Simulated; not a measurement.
A run of the program is set up as follows.

Contents of input.yaml:

```yaml
crystal:
  lattice:
    - [3.0, 0.0, 0.0]
    - [0.0, 3.0, 0.0]
    - [0.0, 0.0, 3.38]
  atoms:
    - { symbol: Ru, position: [0.5, 0.5, 0.5] }
    - { symbol: Nb, position: [0.0, 0.0, 0.0] }
hamiltonian:
  xc: r2scan
  pseudopotentials: { kind: paw }
kpoints:
  mp_grid: { grid: [9, 9, 8] }
scf:
  occupations: { method: fermi_dirac, width: 0.05 }
output:
  forces: true
  stress: true
  eigenvalues: true
relax:
  f_tol: 0.01
  max_steps: 40
  cell: { stress_tol: 0.05, p_target: 10.0 }
```

Potentials or basis: built-in PAW.

The run is started by

```bash
$ dft run input.yaml --threads 2 --pin off --max-ram 5632MiB --backend cpu --events-out ev --progress --plain --runs-dir out
```

Question: Estimate the relaxed cell.

Answer: a = 3.021 Å, b = 3.021 Å, c = 3.331 Å, α = 90.00°, β = 90.00°, γ = 90.00°.

Question: Estimate the band gap on the k mesh.

Answer: None (metal or under the smearing width).

Question: Estimate the space group after relaxing (to 0.05 Å).

Answer: P4/mmm (No. 123).

Question: Estimate the relaxed volume.

Answer: 15.20 Å³/atom.

Final structure:
```
Ru Nb
1.0
     3.02055    0.00000    0.00000
     0.00000    3.02055    0.00000
     0.00000    0.00000    3.33143
Ru Nb
1 1
Direct
  0.50000 0.50000 0.50000
  0.00000 0.00000 0.00000
```

Caveat: the PAW data sets come from PBE, with cores solved anew for the run's functional, which leaves a small shift of forces and pressure.

The r2SCAN cell relaxation behind this (2 atoms in its input) took 11 s (wall time) on 2 threads of Intel Xeon 6975P-C (Granite Rapids), with a peak memory of 0.48 GiB. The host was shared, so the time is rough. The program was a development build.
